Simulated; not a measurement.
How much do the gradients of CaO with Au replacing Ca depend on the method?

Cell: a supercell of CaO (rock salt type, Fm-3m) built from a structure deposited in the COD, with the ions relaxed around the defect (PBE).

```cif
data_Ca26AuO27
_symmetry_space_group_name_H-M 'Fm-3m'
_symmetry_Int_Tables_number 225
_cell_length_a 14.4390
_cell_length_b 14.4390
_cell_length_c 14.4390
_cell_angle_alpha 90.000
_cell_angle_beta 90.000
_cell_angle_gamma 90.000
loop_
_atom_site_label
_atom_site_type_symbol
_atom_site_symmetry_multiplicity
_atom_site_Wyckoff_symbol
_atom_site_fract_x
_atom_site_fract_y
_atom_site_fract_z
Au Au 4 a 0.0000 0.0000 0.0000
Ca2 Ca 48 h 0.1668 0.1668 0.0000
Ca5 Ca 32 f 0.3332 0.1668 0.1668
Ca15 Ca 24 e 0.5000 0.5000 0.3343
O28 O 32 f 0.1662 0.1662 0.1662
O30 O 24 e 0.5000 0.5000 0.1650
O32 O 48 i 0.5000 0.3336 0.3336
O41 O 4 b 0.5000 0.5000 0.5000
```

One atom of each set is listed; the run and its k-mesh use a cell of 54 atoms with edges of 10.21, 10.21, 10.21 Å.

First run. Computed with an electronic-structure code: DFT, PBE, plane waves and PAW, scalar-relativistic, 420 eV cutoff, Γ-centred 2×2×2 k-points, Fermi–Dirac smearing 0.01 eV, cell charge +1.

```json
{"site": "Au", "V_zz (10²¹ V/m²)": "0.00", "η": "–"}
{"site": "Ca2", "V_zz (10²¹ V/m²)": "-0.57", "η": "0.71"}
{"site": "Ca5", "V_zz (10²¹ V/m²)": "0.034", "η": "0.00"}
{"site": "Ca15", "V_zz (10²¹ V/m²)": "1.81", "η": "0.00"}
{"site": "O28", "V_zz (10²¹ V/m²)": "0.011", "η": "0.00"}
{"site": "O30", "V_zz (10²¹ V/m²)": "10.31", "η": "0.00"}
{"site": "O32", "V_zz (10²¹ V/m²)": "0.31", "η": "0.61"}
```

Second run. The same atoms and settings, except that the functional is r2SCAN and the cutoff is 500 eV.

Problem. What does the second run give?

Solution. 

```csv
site,V_zz,η,change of V_zz
Au,0.00,–,0.00
Ca2,-0.59,0.66,-0.02
Ca5,0.037,0.00,0.00
Ca15,1.77,0.00,-0.04
O28,0.034,0.00,+0.02
O30,10.64,0.00,+0.33
O32,0.33,0.54,+0.02
```

The largest change of V_zz is on O30, from 10.31 to 10.64. In per cent, |V_zz| changes by +3 on O (all sites that start above 2). Other sites without a gradient aren't listed.

The run isn't spin-polarised, and a state with spin may lie lower. The defect repeats with the cell of 54 atoms, so it feels its images: sites between two images don't show the values beside a lone defect, and zeros or small values of η there can come from the images' arrangement. The relaxation keeps the site symmetry m-3m of the start, so the impurity can't leave its site; a distortion that would localise the partly filled state isn't explored. A uniform background compensates the cell's charge. The defect cell has no gap above 0.1 eV on its mesh, so the values can hang on the smearing and the k-mesh. Without spin–orbit coupling the gradients at and beside Au can be off by some per cent, at some sites by more.

Run times: of two timed runs behind this (inputs of 54 atoms), the shorter needed 2.1 min of wall time and the longer 3.3 min, on one thread of AMD EPYC 7R13 (Zen 3). Launch command: `dft run input.yaml --threads 1 --pin off --max-ram 3072MiB --backend cpu --events-out ev --progress --plain --runs-dir out`. The hosts were shared, so the times are rough. The program was a development build.
